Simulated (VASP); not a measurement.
Here is a VASP 6.6.1 calculation.

Contents of POSCAR:

```
MgF2
1.0
    3.2448550000      0.0000000000      0.0000000000
    0.0000000000      1.4153585000      3.4956320000
    0.0000000000     -1.4153585000      3.4956320000
Mg F
1 2
Direct
    0.5000000000      0.9871180000      0.9871180000
    0.5000000000      0.7001215000      0.7001215000
    0.0000000000      0.4377610000      0.4377610000
```

Contents of INCAR.step1:

```
PREC = Accurate
ENCUT = 520
EDIFF = 1E-5
ISMEAR = -1
SIGMA = 0.05
LREAL = False
LASPH = True
NELM = 60
ALGO = Normal
ISIF = 2
LWAVE = True
LCHARG = False
GGA = PE
```

INCAR.step2

```
PREC = Accurate
ENCUT = 520
EDIFF = 1E-6
ISMEAR = -1
SIGMA = 0.05
LREAL = False
LASPH = True
NELM = 60
ALGO = Normal
ISIF = 2
LWAVE = False
LCHARG = False
GGA = PE
LHFCALC = True
HFSCREEN = 0.6
AEXX = 0.25
PRECFOCK = Fast
ISTART = 1
```

KPOINTS

```
Automatic mesh
0
Gamma
  4 5 5
```

Potentials or basis: VASP PAW PBE potentials, release 64 (Mg, F).

Launch:

```sh
$ cat potpaw_PBE.64/Mg/POTCAR potpaw_PBE.64/F/POTCAR > POTCAR
$ cp INCAR.step1 INCAR
$ mpirun -np 1 vasp_std > vasp.out
$ cp INCAR.step2 INCAR
$ mpirun -np 1 vasp_std > vasp.out
```

(1) Estimate the band gap on the k mesh.

(2) Estimate the largest force.

(3) What does it give for the pressure?

Answers

(1) 6.90 eV, indirect (least direct gap 7.38 eV).

(2) 0.042 eV/Å.

(3) -3.8 GPa.

Caveat: the k mesh is coarse (spacing up to 0.48 Å⁻¹), so the values aren't converged, least of all with exact exchange; the PAW data sets were made with another functional, which shifts forces and pressure a little; an odd mesh through Γ misses points on the zone boundary, where band edges often lie.

Timing: the HSE(alpha single point behind this (3 atoms in its input) took 4.3 min of wall time on one MPI rank of Intel Xeon Platinum 8488C (Sapphire Rapids). The host was shared with other jobs.
